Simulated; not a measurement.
TlFe2S2:

```
Tl Fe S
1.0
    -1.81301    1.81301    7.26446
     1.81301   -1.81301    7.26446
     1.81301    1.81301   -7.26446
Tl Fe S
1 2 2
Direct
  0.00000 0.00000 0.00000
  0.25000 0.75000 0.50000
  0.75000 0.25000 0.50000
  0.35272 0.35272 0.00000
  0.64728 0.64728 0.00000
```

The cell comes from a database or a generator and needn't be the stable form of this composition.

* Program: an electronic-structure code
* Task: relaxation of cell and atoms
* Functional: r2SCAN
* Dispersion: D3(BJ)
* Potentials or basis: built-in PAW
* Cutoff: 500 eV (not typed: the program's choice for these potentials)
* k mesh: 7 × 7 × 7
* Occupations: fermi-dirac, width 0.05 eV
* Spin: collinear spin, ferromagnetic start
* Starting moments: [0.0, 3.0, 3.0, 0.0, 0.0] μB

At the start: volume 19.10 Å³/atom.

Problem. How do energy, volume and symmetry change on relaxing?

Solution. It ends after 5 steps and the volume is 19.23 Å³/atom (+0.7 %); space group I4/mmm (No. 139, to 0.05 Å); moment 6.99 μB per cell.

Step by step:
| step | energy change (eV) | largest force (eV/Å) | volume (Å³) |
| --- | --- | --- | --- |
| 1 | 0.0000 | 0.4093 | 95.51 |
| 2 | -0.0440 | 0.1882 | 94.97 |
| 3 | -0.0590 | 0.0440 | 96.87 |
| 4 | -0.0615 | 0.0011 | 96.14 |
| 5 | -0.0619 | 0.0011 | 96.14 |

Final structure:
```
CELL_PARAMETERS angstrom
-1.85776 1.85776 6.96383
1.85776 -1.85776 6.96383
1.85776 1.85776 -6.96383
ATOMIC_POSITIONS crystal
Tl 0.00000 0.00000 0.00000
Fe 0.25000 0.75000 0.50000
Fe 0.75000 0.25000 0.50000
S 0.35619 0.35619 0.00000
S 0.64381 0.64381 0.00000
```

Caveat: the magnetic or orbital state may not be the lowest; the plane-wave basis is chosen anew once the cell has moved, so the energies of steps on either side of that aren't comparable; only a ferromagnetic start was run, and an antiferromagnetic order may lie lower in energy; pairwise dispersion overbinds metals, which lowers pressure and volume; the PAW data sets come from PBE, with cores solved anew for the run's functional, which leaves a small shift of forces and pressure; the dispersion damping was fitted for another functional or another form of the correction.

Time and hardware: the r2SCAN+D3(BJ) cell relaxation behind this (5 atoms in its input) took 3.3 min of wall time on 2 threads of Intel Xeon at 2.7 GHz, with a peak memory of 0.86 GiB. The command was `dft run input.yaml --threads 2 --pin off --max-ram 5632MiB --backend cpu --events-out ev --progress --plain --runs-dir out`. The host was shared, so the time is rough. The program was a development build.
